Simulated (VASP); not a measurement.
# CO₂: convergence, refit of a machine-learned force field

CO₂, Cmce (no. 64), 24 atoms in the cell. LDA, machine-learned force field (refit); PAW potentials O, C (LDA set). VASP 6.6.1.

Wanted: force error on test frames within 10 %.

Atoms in the training cell: 24; Temperature the field is meant for (K): 130.

The series start from ML_AFILT2: 0.002; ML_NHYP: 4; ML_SION1: 0.5; ML_LMAX2: 3; ML_MRB2: 8; ML_IALGO_LINREG: 4. Each series keeps the choices made before it, and each single choice may use up half of a tolerance.

## ML_AFILT2

| ML_AFILT2 | Force error on test frames (meV/Å) | Time for an MD step (ms) |
|---|---|---|
| 0.002 | 64.86 | 13 |
| 0.0005 | 68.56 | 15 |
| 0.01 | 62.66 | 18 |
| 0.05 | 61.22 | 18 |

Chosen: 0.05, the value with the lowest error.

## ML_NHYP

| ML_NHYP | Force error on test frames (meV/Å) | Time for an MD step (ms) |
|---|---|---|
| 4 | 61.22 | 18 |
| 1 | 73.31 | 15 |
| 2 | 67.68 | 13 |
| 3 | 58.8 | 12 |
| 6 | 71.8 | 17 |

Chosen: 3.

## ML_SION1

| ML_SION1 | Force error on test frames (meV/Å) | Time for an MD step (ms) |
|---|---|---|
| 0.5 | 58.8 | 12 |
| 0.2 | 78.75 | 16 |
| 0.3 | 66 | 18 |
| 0.7 | field unstable in the MD run | 17 |
| 1 | field unstable in the MD run | 15 |

Chosen: 0.5.

## ML_LMAX2

| ML_LMAX2 | Force error on test frames (meV/Å) | Time for an MD step (ms) |
|---|---|---|
| 1 | 59.49 | 10 |
| 2 | 58.89 | 11 |
| 3 | 58.8 | 12 |
| 4 | 58.8 | 19 |
| 6 (reference) | 58.8 | 28 |

Chosen: 1, the loosest value from which every tighter one stays within half of the tolerance.

## ML_MRB2

| ML_MRB2 | Force error on test frames (meV/Å) | Time for an MD step (ms) |
|---|---|---|
| 3 | field unstable in the MD run | 7.4 |
| 4 | field unstable in the MD run | 7.9 |
| 6 | 71.35 | 5.7 |
| 8 | 59.49 | 10 |
| 12 (reference) | 61.65 | 11 |

Chosen: 8.

## ML_IALGO_LINREG

| ML_IALGO_LINREG | Force error on test frames (meV/Å) | Time for an MD step (ms) |
|---|---|---|
| 4 | 59.49 | 10 |
| 3 | 72.98 | 9.6 |
| 2 | refused | – |

Chosen: 4; no other choice that stays within half of the tolerance saves 30 % of the time.

VASP's message with 2: ERROR: ML_LFAST only available for ML_IALGO_LINREG>2.

## All choices together

| Input | Force error on test frames (meV/Å) | Time for an MD step (ms) |
|---|---|---|
| Bayesian refit, no fast mode (naive) | 90.39 | 375 |
| chosen settings | 59.49 | 10 |
| reference settings throughout | 59.66 | 35 |

The tolerance is met.

## The input

INCAR.step1:
```
LCHARG = False
LWAVE = False
ML_AFILT2 = 0.05
ML_IALGO_LINREG = 4
ML_LMAX2 = 1
ML_LMLFF = True
ML_MODE = refit
ML_MRB2 = 8
ML_NHYP = 3
ML_SION1 = 0.5
```

INCAR.step2:
```
IBRION = 11
ISIF = 2
ISYM = 0
LCHARG = False
LWAVE = False
ML_IERR = 1
ML_LMLFF = True
ML_MODE = run
ML_OUTPUT_MODE = 1
NSW = 14
```

INCAR.step3:
```
IBRION = 0
ISIF = 2
ISYM = 0
LANGEVIN_GAMMA = 10 10
LCHARG = False
LWAVE = False
MDALGO = 3
ML_IERR = 50
ML_LMLFF = True
ML_MODE = run
ML_OUTBLOCK = 10
NBLOCK = 300
NSW = 300
POTIM = 1.5
RANDOM_SEED = 365979 0 0
TEBEG = 130
TEEND = 130
```

KPOINTS:
```
k-points
0
Gamma
  1 1 1
```

POSCAR.step1:
```
CO2
1.0
    5.2718224600     -4.7747562400      0.0000000000
    5.2718224600      4.7747562400      0.0000000000
    0.0000000000      0.0000000000      6.5871749100
O C
16 8
Direct
    0.1532542850      0.3467457150      0.6081566100
    0.1532542850      0.8467457150      0.6081566100
    0.6532542850      0.3467457150      0.6081566100
    0.6532542850      0.8467457150      0.6081566100
    0.3467457150      0.1532542850      0.3918433900
    0.3467457150      0.6532542850      0.3918433900
    0.8467457150      0.1532542850      0.3918433900
    0.8467457150      0.6532542850      0.3918433900
    0.0967457150      0.4032542850      0.1081566100
    0.0967457150      0.9032542850      0.1081566100
    0.5967457150      0.4032542850      0.1081566100
    0.5967457150      0.9032542850      0.1081566100
    0.4032542850      0.0967457150      0.8918433900
    0.4032542850      0.5967457150      0.8918433900
    0.9032542850      0.0967457150      0.8918433900
    0.9032542850      0.5967457150      0.8918433900
    0.2500000000      0.2500000000      0.5000000000
    0.2500000000      0.7500000000      0.5000000000
    0.7500000000      0.2500000000      0.5000000000
    0.7500000000      0.7500000000      0.5000000000
    0.0000000000      0.0000000000      0.0000000000
    0.0000000000      0.5000000000      0.0000000000
    0.5000000000      0.0000000000      0.0000000000
    0.5000000000      0.5000000000      0.0000000000
```

POSCAR.step2:
```
CO2
1.0
    5.120073000000     -4.637315000000      0.000000000000
    5.120073000000      4.637315000000      0.000000000000
    0.000000000000      0.000000000000      6.397563000000
O C
16 8
Direct
    0.272478090000      0.350396630000      0.663908500000
    0.165585740000      0.729582530000      0.572915340000
    0.662039560000      0.318823150000      0.633967260000
    0.764644930000      0.886174410000      0.570176310000
    0.353135500000      0.090275090000      0.434293280000
    0.429256440000      0.632588520000      0.357088840000
    0.947235830000      0.252872740000      0.443381420000
    0.857920960000      0.631746870000      0.338513710000
    0.172593220000      0.465631910000      0.070762700000
    0.090557140000      0.906661790000      0.172794500000
    0.632671350000      0.347385410000      0.118242210000
    0.691053740000      0.923991690000      0.090250200000
    0.388024020000      0.027863450000      0.939858050000
    0.505788050000      0.593657910000      0.897314740000
    0.978353620000      0.139008660000      0.926167710000
    0.893040780000      0.569477150000      0.878244890000
    0.317629080000      0.217189640000      0.550379120000
    0.292609030000      0.681141590000      0.457949180000
    0.800738920000      0.281279420000      0.534272290000
    0.810851920000      0.761284600000      0.451493720000
    0.029392810000      0.020855090000      0.051277390000
    0.030494500000      0.514352020000     -0.023047350000
    0.537213480000     -0.029037040000      0.016586710000
    0.568767170000      0.470573900000      0.002702350000
```

POSCAR.step3:
```
CO2
1.0
   15.360219842774    -13.911945271021      0.000000000000
   15.360219842774     13.911945271021      0.000000000000
    0.000000000000      0.000000000000     12.795126736293
O C
288 144
Direct
    0.051080000000      0.115580000000      0.304080000000
    0.051080000000      0.115580000000      0.804080000000
    0.051080000000      0.448920000000      0.304080000000
    0.051080000000      0.448920000000      0.804080000000
    0.051080000000      0.782250000000      0.304080000000
    0.051080000000      0.782250000000      0.804080000000
    0.384420000000      0.115580000000      0.304080000000
    0.384420000000      0.115580000000      0.804080000000
    0.384420000000      0.448920000000      0.304080000000
    0.384420000000      0.448920000000      0.804080000000
    0.384420000000      0.782250000000      0.304080000000
    0.384420000000      0.782250000000      0.804080000000
    0.717750000000      0.115580000000      0.304080000000
    0.717750000000      0.115580000000      0.804080000000
    0.717750000000      0.448920000000      0.304080000000
    0.717750000000      0.448920000000      0.804080000000
    0.717750000000      0.782250000000      0.304080000000
    0.717750000000      0.782250000000      0.804080000000
    0.051080000000      0.282250000000      0.304080000000
    0.051080000000      0.282250000000      0.804080000000
    0.051080000000      0.615580000000      0.304080000000
    0.051080000000      0.615580000000      0.804080000000
    0.051080000000      0.948920000000      0.304080000000
    0.051080000000      0.948920000000      0.804080000000
    0.384420000000      0.282250000000      0.304080000000
    0.384420000000      0.282250000000      0.804080000000
    0.384420000000      0.615580000000      0.304080000000
    0.384420000000      0.615580000000      0.804080000000
    0.384420000000      0.948920000000      0.304080000000
    0.384420000000      0.948920000000      0.804080000000
    0.717750000000      0.282250000000      0.304080000000
    0.717750000000      0.282250000000      0.804080000000
    0.717750000000      0.615580000000      0.304080000000
    0.717750000000      0.615580000000      0.804080000000
    0.717750000000      0.948920000000      0.304080000000
    0.717750000000      0.948920000000      0.804080000000
    0.217750000000      0.115580000000      0.304080000000
    0.217750000000      0.115580000000      0.804080000000
    0.217750000000      0.448920000000      0.304080000000
    0.217750000000      0.448920000000      0.804080000000
    0.217750000000      0.782250000000      0.304080000000
    0.217750000000      0.782250000000      0.804080000000
    0.551080000000      0.115580000000      0.304080000000
    0.551080000000      0.115580000000      0.804080000000
    0.551080000000      0.448920000000      0.304080000000
    0.551080000000      0.448920000000      0.804080000000
    0.551080000000      0.782250000000      0.304080000000
    0.551080000000      0.782250000000      0.804080000000
    0.884420000000      0.115580000000      0.304080000000
    0.884420000000      0.115580000000      0.804080000000
    0.884420000000      0.448920000000      0.304080000000
    0.884420000000      0.448920000000      0.804080000000
    0.884420000000      0.782250000000      0.304080000000
    0.884420000000      0.782250000000      0.804080000000
    0.217750000000      0.282250000000      0.304080000000
    0.217750000000      0.282250000000      0.804080000000
    0.217750000000      0.615580000000      0.304080000000
    0.217750000000      0.615580000000      0.804080000000
    0.217750000000      0.948920000000      0.304080000000
    0.217750000000      0.948920000000      0.804080000000
    0.551080000000      0.282250000000      0.304080000000
[... 324 lines left out ...]
    0.333330000000      0.166670000000      0.500000000000
    0.333330000000      0.500000000000      0.000000000000
    0.333330000000      0.500000000000      0.500000000000
    0.333330000000      0.833330000000      0.000000000000
    0.333330000000      0.833330000000      0.500000000000
    0.666670000000      0.166670000000      0.000000000000
    0.666670000000      0.166670000000      0.500000000000
    0.666670000000      0.500000000000      0.000000000000
    0.666670000000      0.500000000000      0.500000000000
    0.666670000000      0.833330000000      0.000000000000
    0.666670000000      0.833330000000      0.500000000000
    0.166670000000      0.000000000000      0.000000000000
    0.166670000000      0.000000000000      0.500000000000
    0.166670000000      0.333330000000      0.000000000000
    0.166670000000      0.333330000000      0.500000000000
    0.166670000000      0.666670000000      0.000000000000
    0.166670000000      0.666670000000      0.500000000000
    0.500000000000      0.000000000000      0.000000000000
    0.500000000000      0.000000000000      0.500000000000
    0.500000000000      0.333330000000      0.000000000000
    0.500000000000      0.333330000000      0.500000000000
    0.500000000000      0.666670000000      0.000000000000
    0.500000000000      0.666670000000      0.500000000000
    0.833330000000      0.000000000000      0.000000000000
    0.833330000000      0.000000000000      0.500000000000
    0.833330000000      0.333330000000      0.000000000000
    0.833330000000      0.333330000000      0.500000000000
    0.833330000000      0.666670000000      0.000000000000
    0.833330000000      0.666670000000      0.500000000000
    0.166670000000      0.166670000000      0.000000000000
    0.166670000000      0.166670000000      0.500000000000
    0.166670000000      0.500000000000      0.000000000000
    0.166670000000      0.500000000000      0.500000000000
    0.166670000000      0.833330000000      0.000000000000
    0.166670000000      0.833330000000      0.500000000000
    0.500000000000      0.166670000000      0.000000000000
    0.500000000000      0.166670000000      0.500000000000
    0.500000000000      0.500000000000      0.000000000000
    0.500000000000      0.500000000000      0.500000000000
    0.500000000000      0.833330000000      0.000000000000
    0.500000000000      0.833330000000      0.500000000000
    0.833330000000      0.166670000000      0.000000000000
    0.833330000000      0.166670000000      0.500000000000
    0.833330000000      0.500000000000      0.000000000000
    0.833330000000      0.500000000000      0.500000000000
    0.833330000000      0.833330000000      0.000000000000
    0.833330000000      0.833330000000      0.500000000000
```

1 further input file isn't shown.

Commands (each step's output is kept before the next begins):
```
cat potpaw_LDA.64/O/POTCAR potpaw_LDA.64/C/POTCAR > POTCAR
cp ../ML_AB.train ML_AB
cp INCAR.step1 INCAR
cp POSCAR.step1 POSCAR
mpirun -np 8 vasp_gam > vasp.out
cp ML_FFN ML_FF
# POSCAR.test: 13 further structures after the one in POSCAR, taken evenly from XDATCAR of a force-field run
cp INCAR.step2 INCAR
cp POSCAR.step2 POSCAR
mpirun -np 8 vasp_gam < POSCAR.test > vasp.out
cp INCAR.step3 INCAR
cp POSCAR.step3 POSCAR
mpirun -np 8 vasp_gam > vasp.out
```

Limits: The settings are judged on half of the 14 test frames, all at one temperature; the other half is kept to check the outcome.

The chosen input took VASP 6.6.1 7.2 s on 8 cores (Intel Xeon 6975P-C (Granite Rapids)), a shared host.

## An input that fails: unknown word for ML_MODE

VASP's message: ERROR: Option for ML_MODE not recognized. Please specify a valid option.

Changes against the starting input:
```
- ML_MODE = refit
+ ML_MODE = fit
```
